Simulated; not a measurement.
Input, command and steps of a relaxation.

```yaml
crystal:
  lattice:
    - [4.7809088339, -2.7487308995, 0.0]
    - [4.7809088339, 2.7487308995, 0.0]
    - [0.0, 0.0, 5.0980495251]
  atoms:
    - { symbol: Al, position: [0.0078021317, 0.3353032842, 0.9915710051] }
    - { symbol: Al, position: [0.6646967158, 0.9921978683, 0.9915710051] }
    - { symbol: Al, position: [0.9921978683, 0.6646967158, 0.4915710051] }
    - { symbol: Al, position: [0.3353032842, 0.0078021317, 0.4915710051] }
    - { symbol: In, position: [0.3216418061, 0.6783581939, 0.9868902199] }
    - { symbol: In, position: [0.6783581939, 0.3216418061, 0.4868902199] }
    - { symbol: "N", position: [0.0358921935, 0.3331424153, 0.3561238585] }
    - { symbol: "N", position: [0.6668575847, 0.9641078065, 0.3561238585] }
    - { symbol: "N", position: [0.9641078065, 0.6668575847, 0.8561238585] }
    - { symbol: "N", position: [0.3331424153, 0.0358921935, 0.8561238585] }
    - { symbol: "N", position: [0.300149284, 0.699850716, 0.4057200229] }
    - { symbol: "N", position: [0.699850716, 0.300149284, 0.9057200229] }
basis:
  ecutwfc: 420
kpoints:
  mp_grid: { grid: [6, 6, 6] }
hamiltonian:
  xc: pbesol
scf:
  occupations: { method: gaussian, width: 0.02 }
output:
  forces: true
  stress: true
  eigenvalues: true
relax:
  adjacent_minimum: "off"
  f_tol: 0.01
  max_steps: 30
  cell: { stress_tol: 0.1, fix: [volume] }
```

```bash
dft run input.yaml --threads 2 --pin off --max-ram 5120MiB --backend cpu --events-out ev --progress --plain --runs-dir out
```

Computed with DFT PBEsol, scalar-relativistic, plane waves, PAW.

The volume is held at 0.94 times that of the relaxed cell.

Of 4 frames 3 are shown, positions in Å and forces in eV/Å; the SCF threshold varies from step to step. Steps run on the plane waves of an earlier cell, with a Pulay correction in the pressure. The basis is chosen afresh for the last frame, the zero of the energies, and at times for earlier ones too; energy and pressure can step there, also at an unchanged geometry. Where two frames share a geometry here, they differ by under 2 meV/atom and 0.3 GPa.

```xyz
12
Lattice="4.7809 -2.7487 0.0000 4.7809 2.7487 0.0000 0.0000 0.0000 5.0980" Properties=species:S:1:pos:R:3:forces:R:3 pbc="T T T" step=1 free_energy_over_end_meV_per_atom=0.04 pressure_GPa=12.55
Al    1.6404    0.9002    5.0551    0.0109   -0.0005    0.0005
Al    7.9215    0.9002    5.0551   -0.0109   -0.0005    0.0005
Al    7.9215   -0.9002    2.5061   -0.0109    0.0005    0.0005
Al    1.6404   -0.9002    2.5061    0.0109    0.0005    0.0005
In    4.7809    0.9805    5.0312    0.0000    0.0159   -0.0131
In    4.7809   -0.9805    2.4822    0.0000   -0.0159   -0.0131
N     1.7643    0.8171    1.8155    0.0177   -0.0117   -0.0123
N     7.7975    0.8171    1.8155   -0.0177   -0.0117   -0.0123
N     7.7975   -0.8171    4.3646   -0.0177    0.0117   -0.0123
N     1.7643   -0.8171    4.3646    0.0177    0.0117   -0.0123
N     4.7809    1.0987    2.0684    0.0000    0.0083    0.0367
N     4.7809   -1.0987    4.6174    0.0000   -0.0083    0.0367
12
Lattice="4.7828 -2.7491 0.0000 4.7828 2.7491 0.0000 0.0000 0.0000 5.0954" Properties=species:S:1:pos:R:3:forces:R:3 pbc="T T T" step=2 free_energy_over_end_meV_per_atom=0.01 pressure_GPa=12.53
Al    1.6412    0.9012    5.0518    0.0098    0.0018    0.0020
Al    7.9244    0.9012    5.0518   -0.0098    0.0018    0.0020
Al    7.9244   -0.9012    2.5040   -0.0098   -0.0018    0.0020
Al    1.6412   -0.9012    2.5040    0.0098   -0.0018    0.0020
In    4.7828    0.9833    5.0285    0.0000    0.0014   -0.0136
In    4.7828   -0.9833    2.4808    0.0000   -0.0014   -0.0136
N     1.7659    0.8159    1.8140    0.0058   -0.0060   -0.0026
N     7.7997    0.8159    1.8140   -0.0058   -0.0060   -0.0026
N     7.7997   -0.8159    4.3617   -0.0058    0.0060   -0.0026
N     1.7659   -0.8159    4.3617    0.0058    0.0060   -0.0026
N     4.7828    1.0976    2.0700    0.0000    0.0046    0.0149
N     4.7828   -1.0976    4.6177    0.0000   -0.0046    0.0149
12
Lattice="4.7836 -2.7493 0.0000 4.7836 2.7493 0.0000 0.0000 0.0000 5.0941" Properties=species:S:1:pos:R:3:forces:R:3 pbc="T T T" step=4 free_energy_over_end_meV_per_atom=0.00 pressure_GPa=12.51
Al    1.6420    0.9020    5.0504    0.0018    0.0002   -0.0009
Al    7.9253    0.9020    5.0504   -0.0018    0.0002   -0.0009
Al    7.9253   -0.9020    2.5034   -0.0018   -0.0002   -0.0009
Al    1.6420   -0.9020    2.5034    0.0018   -0.0002   -0.0009
In    4.7836    0.9843    5.0257    0.0000   -0.0003    0.0015
In    4.7836   -0.9843    2.4787    0.0000    0.0003    0.0015
N     1.7667    0.8148    1.8136    0.0010    0.0007    0.0014
N     7.8005    0.8148    1.8136   -0.0010    0.0007    0.0014
N     7.8005   -0.8148    4.3606   -0.0010   -0.0007    0.0014
N     1.7667   -0.8148    4.3606    0.0010   -0.0007    0.0014
N     4.7836    1.0977    2.0708    0.0000   -0.0020   -0.0026
N     4.7836   -1.0977    4.6178    0.0000    0.0020   -0.0026
```

Time: 2.1 min on 2 threads of Intel(R) Xeon(R) Processor @ 2.50GHz (Skylake/Cascade Lake), on a shared host, peak memory 0.59 GiB.